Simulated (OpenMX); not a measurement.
# SiO2 (P6_422) in OpenMX: notebook

The runs below take SiO2 through band structure, single point, equation of state, with PBE, LDA.

Everything below comes from runs of OpenMX 3.8.5. Logs are shortened: lines on timing, memory, paths and dates and some standing lists are left out, and cuts for length are marked.

### Step 1. The crystal as given

Symmetry: P6_422, No. 181, hexagonal system. The conventional cell has a = 5.061 Å, b = 5.061 Å, c = 5.541 Å, α = 90.00°, β = 90.00°, γ = 120.00°. Si (site symmetry 222) is surrounded by 4 O at 1.61 Å. O (site symmetry 2) has 2 Si at 1.61 Å as nearest neighbours.

The cell comes from a database or a generator and needn't be the stable form of this composition.

### Step 2. Band structure, PBE

File SiO2.dat:

```
System.CurrrentDirectory             ./
System.Name                          SiO2
DATA.PATH                            ./DFT_DATA13
level.of.stdout                      1
level.of.fileout                     0
Species.Number                       2
<Definition.of.Atomic.Species
  Si  Si7.0-s2p2d1           Si_PBE13
  O   O6.0-s2p2d1            O_PBE13
Definition.of.Atomic.Species>

Atoms.Number                         9
Atoms.SpeciesAndCoordinates.Unit     FRAC
<Atoms.SpeciesAndCoordinates
    1  Si    0.5000000000    0.0000000000    0.0000000000   2.000  2.000
    2  Si    0.5000000000    0.5000000000    0.6666666667   2.000  2.000
    3  Si    0.0000000000    0.5000000000    0.3333333333   2.000  2.000
    4  O     0.2086053700    0.7913946300    0.1666666667   3.000  3.000
    5  O     0.2086053700    0.4172107400    0.5000000000   3.000  3.000
    6  O     0.4172107400    0.2086053700    0.8333333333   3.000  3.000
    7  O     0.7913946300    0.2086053700    0.1666666667   3.000  3.000
    8  O     0.7913946300    0.5827892600    0.5000000000   3.000  3.000
    9  O     0.5827892600    0.7913946300    0.8333333333   3.000  3.000
Atoms.SpeciesAndCoordinates>

Atoms.UnitVectors.Unit               Ang
<Atoms.UnitVectors
     5.0605222284    0.0000000000    0.0000000000
    -2.5302611142    4.3825408062    0.0000000000
     0.0000000000    0.0000000000    5.5413533100
Atoms.UnitVectors>

scf.XcType                           GGA-PBE
scf.SpinPolarization                 off
scf.ElectronicTemperature            580.226
scf.energycutoff                     400.0
scf.maxIter                          100
scf.EigenvalueSolver                 band
scf.Kgrid                            5 5 5
scf.Mixing.Type                      rmm-diisk
scf.Init.Mixing.Weight               0.05
scf.Min.Mixing.Weight                0.001
scf.Max.Mixing.Weight                0.3
scf.Mixing.History                   25
scf.Mixing.StartPulay                8
scf.criterion                        1.0e-8
scf.stress.tensor                    on
MD.Type                              nomd
Band.dispersion                      on
Band.Nkpath                          9
<Band.kpath
    8   0.000000  0.000000  0.000000    0.500000  0.000000  0.000000  G M
    4   0.500000  0.000000  0.000000    0.333333  0.333333  0.000000  M K
    9   0.333333  0.333333  0.000000    0.000000  0.000000  0.000000  K G
    6   0.000000  0.000000  0.000000    0.000000  0.000000  0.500000  G A
    8   0.000000  0.000000  0.500000    0.500000  0.000000  0.500000  A L
    4   0.500000  0.000000  0.500000    0.333333  0.333333  0.500000  L H
    9   0.333333  0.333333  0.500000    0.000000  0.000000  0.500000  H A
    6   0.500000  0.000000  0.500000    0.500000  0.000000  0.000000  L M
    6   0.333333  0.333333  0.000000    0.333333  0.333333  0.500000  K H
Band.kpath>
```

Potentials or basis: OpenMX 2013 PBE set, Si7.0-s2p2d1, O6.0-s2p2d1, grid cutoff 400 Ry.

Launch:

```bash
$ openmx SiO2.dat -nt 1 > SiO2.std
```

SiO2.out:

```text
Required cutoff energy (Ryd) for 3D-grids = 400.0000
      Used cutoff energy (Ryd) for 3D-grids = 419.6021, 419.6021, 368.6637
  Num. of grids of a-, b-, and c-axes = 54, 54, 64

  Num.Grid1.    54
  Num.Grid2.    54
  Num.Grid3.    64

  Cell_Volume =    829.341988754338 (Bohr^3)
  GridVol     =      0.004443919264 (Bohr^3)
  Cell vectors (bohr) of the grid cell (gtv)
    gtv_a =  0.177092599459,  0.000000000000,  0.000000000000
    gtv_b = -0.088546299730,  0.153366689953,  0.000000000000
    gtv_c =  0.000000000000,  0.000000000000,  0.163619365028
    |gtv_a| =  0.177092599459
    |gtv_b| =  0.177092599459
    |gtv_c| =  0.163619365028

***********************************************************

***********************************************************
                  SCF history at MD= 1
***********************************************************

   SCF=   1  NormRD=  1.000000000000  Uele= -29.384101915147
   SCF=   2  NormRD=  5.577728269348  Uele= -28.855930787705
   SCF=   3  NormRD=  5.559557236999  Uele= -28.842500773009
   SCF=   4  NormRD=  2.830730653595  Uele= -26.831359054228
   SCF=   5  NormRD=  1.381054983742  Uele= -25.728608151986
   SCF=   6  NormRD=  0.917947748950  Uele= -25.430607910051
   SCF=   7  NormRD=  0.659740044986  Uele= -25.373978830386
   SCF=   8  NormRD=  0.473357785065  Uele= -25.381124161765
   SCF=   9  NormRD=  0.033060951851  Uele= -25.481073442688
   SCF=  10  NormRD=  0.006801152583  Uele= -25.458076320493
   SCF=  11  NormRD=  0.000441965600  Uele= -25.455952354939
   SCF=  12  NormRD=  0.000106624143  Uele= -25.456220342629
   SCF=  13  NormRD=  0.000023461879  Uele= -25.456216258634
   SCF=  14  NormRD=  0.000004011919  Uele= -25.456204903662
   SCF=  15  NormRD=  0.000001466809  Uele= -25.456204527986
   SCF=  16  NormRD=  0.000000480187  Uele= -25.456204308638
   SCF=  17  NormRD=  0.000000076818  Uele= -25.456204271814
   SCF=  18  NormRD=  0.000000002548  Uele= -25.456204239333
   SCF=  19  NormRD=  0.000000000315  Uele= -25.456204238237

***********************************************************
        Total energy (Hartree) at MD = 1
***********************************************************

  Uele.        -25.456204238237

  Ukin.         76.951336285641
  UH0.       -1394.381723502657
  UH1.           0.347359264102
  Una.         -93.665439177441
  Unl.          20.771268789024
  Uxc0.        -14.129865941978
  Uxc1.        -14.129865941978
  Ucore.      1307.781010633030
  Uhub.          0.000000000000
  Ucs.           0.000000000000
  Uzs.           0.000000000000
  Uzo.           0.000000000000
  Uef.           0.000000000000
  UvdW           0.000000000000
  Utot.       -110.455919592257

  Note:
[... 19 lines left out ...]
  (see also PRB 72, 045121(2005) for the energy contributions)

  Chemical potential (Hartree)      -0.156250000000

***********************************************************
           Eigenvalues (Hartree) of SCF KS-eq.
***********************************************************

   Chemical Potential (Hatree) =  -0.15625000000000
   Number of States            =  48.00000000000000
   Eigenvalues
              Up-spin           Down-spin

   kloop=0
   k1=  -0.40000 k2=  -0.40000 k3=  -0.40000

    1   -0.97308885572592  -0.97308885572592
    2   -0.95522391421518  -0.95522391421518
    3   -0.94204450370402  -0.94204450370402
    4   -0.91487119305542  -0.91487119305542
    5   -0.91428788259953  -0.91428788259953
    6   -0.91370946858533  -0.91370946858533
[... 22 lines left out ...]
   29    0.10515380231686   0.10515380231686
   30    0.10913892313779   0.10913892313779
   [... 87 higher levels ...]

   kloop=1
   k1=  -0.40000 k2=  -0.40000 k3=  -0.20000

    1   -0.97231138544498  -0.97231138544498
    2   -0.95909096662976  -0.95909096662976
    3   -0.93884531969643  -0.93884531969643
    4   -0.91447463653954  -0.91447463653954
    5   -0.91431818012973  -0.91431818012973
    6   -0.91369578898797  -0.91369578898797
[... 22 lines left out ...]
   29    0.10048729879174   0.10048729879174
   30    0.11719685825634   0.11719685825634
   [... 87 higher levels ...]

   [... 60 further k-points ...]

   kloop=62
   k1=   0.00000 k2=  -0.00000 k3=   0.00000

    1   -0.99129478420991  -0.99129478420991
    2   -0.93721380206503  -0.93721380206503
    3   -0.93720593826819  -0.93720593826819
    4   -0.91473844577839  -0.91473844577839
    5   -0.91305190418880  -0.91305190418880
    6   -0.91305061903056  -0.91305061903056
[... 22 lines left out ...]
   29    0.07183876127245   0.07183876127245
   30    0.13463455988576   0.13463455988576
   [... 87 higher levels ...]

***********************************************************
                   Mulliken populations
***********************************************************

  Total spin moment (muB)   0.000000000

                    Up spin      Down spin     Sum           Diff
      1   Si      1.466935207  1.466935207   2.933870414   0.000000000
      2   Si      1.467056093  1.467056093   2.934112186   0.000000000
      3   Si      1.466902757  1.466902757   2.933805515   0.000000000
      4    O      3.266524506  3.266524506   6.533049012   0.000000000
      5    O      3.266513188  3.266513188   6.533026376   0.000000000
      6    O      3.266515277  3.266515277   6.533030553   0.000000000
      7    O      3.266524506  3.266524506   6.533049012   0.000000000
      8    O      3.266513189  3.266513189   6.533026378   0.000000000
      9    O      3.266515277  3.266515277   6.533030554   0.000000000

 Sum of MulP: up   =    24.00000 down          =    24.00000
              total=    48.00000 ideal(neutral)=    48.00000

  Decomposed Mulliken populations

    1   Si          Up spin      Down spin     Sum           Diff
            multiple
  s           0    0.278777864  0.278777864   0.557555728   0.000000000
   sum over m      0.278777864  0.278777864   0.557555728   0.000000000
  s           1    0.049538588  0.049538588   0.099077176   0.000000000
   sum over m      0.049538588  0.049538588   0.099077176   0.000000000
   sum over m+mul  0.328316452  0.328316452   0.656632904   0.000000000
  px          0    0.180452206  0.180452206   0.360904411   0.000000000
  py          0    0.193006448  0.193006448   0.386012895   0.000000000
  pz          0    0.194585851  0.194585851   0.389171702   0.000000000
   sum over m      0.568044504  0.568044504   1.136089008   0.000000000
  px          1    0.045206171  0.045206171   0.090412341   0.000000000
  py          1    0.026971579  0.026971579   0.053943159   0.000000000
  pz          1    0.035803415  0.035803415   0.071606831   0.000000000
   sum over m      0.107981165  0.107981165   0.215962331   0.000000000
   sum over m+mul  0.676025670  0.676025670   1.352051339   0.000000000
  d3z^2-r^2   0    0.087782913  0.087782913   0.175565825   0.000000000
  dx^2-y^2    0    0.084142600  0.084142600   0.168285199   0.000000000
  dxy         0    0.097865040  0.097865040   0.195730080   0.000000000
  dxz         0    0.097672494  0.097672494   0.195344988   0.000000000
  dyz         0    0.095130039  0.095130039   0.190260078   0.000000000
   sum over m      0.462593085  0.462593085   0.925186171   0.000000000
   sum over m+mul  0.462593085  0.462593085   0.925186171   0.000000000

    2   Si          Up spin      Down spin     Sum           Diff
            multiple
  s           0    0.278748660  0.278748660   0.557497321   0.000000000
   sum over m      0.278748660  0.278748660   0.557497321   0.000000000
  s           1    0.049532164  0.049532164   0.099064327   0.000000000
   sum over m      0.049532164  0.049532164   0.099064327   0.000000000
   sum over m+mul  0.328280824  0.328280824   0.656561648   0.000000000
  px          0    0.189949186  0.189949186   0.379898372   0.000000000
  py          0    0.183566110  0.183566110   0.367132221   0.000000000
  pz          0    0.194610750  0.194610750   0.389221500   0.000000000
   sum over m      0.568126046  0.568126046   1.136252093   0.000000000
  px          1    0.031508090  0.031508090   0.063016180   0.000000000
  py          1    0.040657862  0.040657862   0.081315724   0.000000000
  pz          1    0.035779655  0.035779655   0.071559309   0.000000000
   sum over m      0.107945607  0.107945607   0.215891213   0.000000000
   sum over m+mul  0.676071653  0.676071653   1.352143306   0.000000000
  d3z^2-r^2   0    0.087717143  0.087717143   0.175434286   0.000000000
[... 151 lines left out ...]
    9    O          Up spin      Down spin     Sum           Diff
            multiple
  s           0    0.830991137  0.830991137   1.661982275   0.000000000
   sum over m      0.830991137  0.830991137   1.661982275   0.000000000
  s           1   -0.001947963 -0.001947963  -0.003895925   0.000000000
   sum over m     -0.001947963 -0.001947963  -0.003895925   0.000000000
   sum over m+mul  0.829043175  0.829043175   1.658086350   0.000000000
  px          0    0.830484202  0.830484202   1.660968404   0.000000000
  py          0    0.796187091  0.796187091   1.592374182   0.000000000
  pz          0    0.814482225  0.814482225   1.628964450   0.000000000
   sum over m      2.441153518  2.441153518   4.882307036   0.000000000
  px          1    0.000035405  0.000035405   0.000070810   0.000000000
  py          1   -0.005025619 -0.005025619  -0.010051237   0.000000000
  pz          1   -0.001737874 -0.001737874  -0.003475747   0.000000000
   sum over m     -0.006728087 -0.006728087  -0.013456175   0.000000000
   sum over m+mul  2.434425430  2.434425430   4.868850861   0.000000000
  d3z^2-r^2   0   -0.000293658 -0.000293658  -0.000587316   0.000000000
  dx^2-y^2    0    0.000580101  0.000580101   0.001160201   0.000000000
  dxy         0    0.000741514  0.000741514   0.001483027   0.000000000
  dxz         0    0.000815259  0.000815259   0.001630518   0.000000000
  dyz         0    0.001203457  0.001203457   0.002406914   0.000000000
   sum over m      0.003046672  0.003046672   0.006093344   0.000000000
   sum over m+mul  0.003046672  0.003046672   0.006093344   0.000000000

***********************************************************
       xyz-coordinates (Ang) and forces (Hartree/Bohr)
***********************************************************

<coordinates.forces
  9
    1    Si     2.53026   0.00000   0.00000  -0.000000000256  0.000000000540  0.000076263858
    2    Si     1.26513   2.19127   3.69424  -0.000000000240 -0.000000000715  0.000405563334
    3    Si    -1.26513   2.19127   1.84712   0.000000000839 -0.000000000074 -0.000481762552
    4     O    -0.94678   3.46832   0.92356  -0.011254744053  0.007006549304  0.000568565881
    5     O    -0.00000   1.82844   2.77068   0.000019521887 -0.014336978512  0.000042837926
    6     O     1.58348   0.91422   4.61779  -0.011366560236 -0.007049949393 -0.000610577144
    7     O     3.47704   0.91422   0.92356   0.011254743523 -0.007006549840  0.000568566045
    8     O     2.53026   2.55410   2.77068  -0.000019522330  0.014336979266  0.000042837759
    9     O     0.94678   3.46832   4.61779   0.011366560866  0.007049949426 -0.000610577147
coordinates.forces>

***********************************************************
       Fractional coordinates of the final structure
***********************************************************

     1     Si     0.50000000000000   0.00000000000000   0.00000000000000
     2     Si     0.50000000000000   0.50000000000000   0.66666666670000
     3     Si    -0.00000000000000   0.50000000000000   0.33333333330000
     4      O     0.20860537000000   0.79139463000000   0.16666666670000
     5      O     0.20860537000000   0.41721074000000   0.50000000000000
     6      O     0.41721074000000   0.20860537000000   0.83333333330000
     7      O     0.79139463000000   0.20860537000000   0.16666666670000
     8      O     0.79139463000000   0.58278926000000   0.50000000000000
     9      O     0.58278926000000   0.79139463000000   0.83333333330000
```

It took 3.2 min on 1 thread of Arm Neoverse V1, shared host; peak memory 1.2 GiB.

What came out:

- Free energy: -3005.6587 eV
- Pressure: 9.1 GPa
- Largest force: 0.737 eV/Å
- Band gap on the k mesh: 6.10 eV, indirect (least direct gap 6.32 eV)
- Band gap along the path: 6.10 eV, indirect (least direct gap 6.32 eV)
- Mulliken charges: Si +1.07; O -0.53 e

Forces on the atoms (eV/Å):
```
Si   0.000  0.000  0.004
Si   0.000  0.000  0.021
Si   0.000  0.000 -0.025
O   -0.579  0.360  0.029
O    0.001 -0.737  0.002
O   -0.584 -0.363 -0.031
O    0.579 -0.360  0.029
O   -0.001  0.737  0.002
O    0.584  0.363 -0.031
```

Levels at the corners of the path, in eV from the valence-band top:
```csv
point,band 22,band 23,band 24,band 25,band 26,band 27
Γ,-0.51,-0.51,-0.22,6.10,9.09,9.09
M,-1.08,-0.40,-0.03,8.08,8.80,9.72
K,-0.54,-0.54,-0.10,8.87,8.87,9.16
Γ,-0.51,-0.51,-0.22,6.10,9.09,9.09
A,-0.33,-0.01,-0.01,7.85,7.85,9.00
L,-0.80,-0.77,-0.37,8.79,9.29,9.56
H,-0.93,-0.73,-0.73,8.75,9.80,9.98
A|L,-0.33,-0.01,-0.01,7.85,7.85,9.00
M|K,-1.08,-0.40,-0.03,8.08,8.80,9.72
H,-0.93,-0.73,-0.73,8.75,9.80,9.98
```

Caveat: Mulliken charges move with the basis; the basis of atomic orbitals isn't converged, which shifts pressures, moduli and gaps. As with any semilocal functional, this PBE gap is likely too small.

(Part 1 of 3 ends here.)
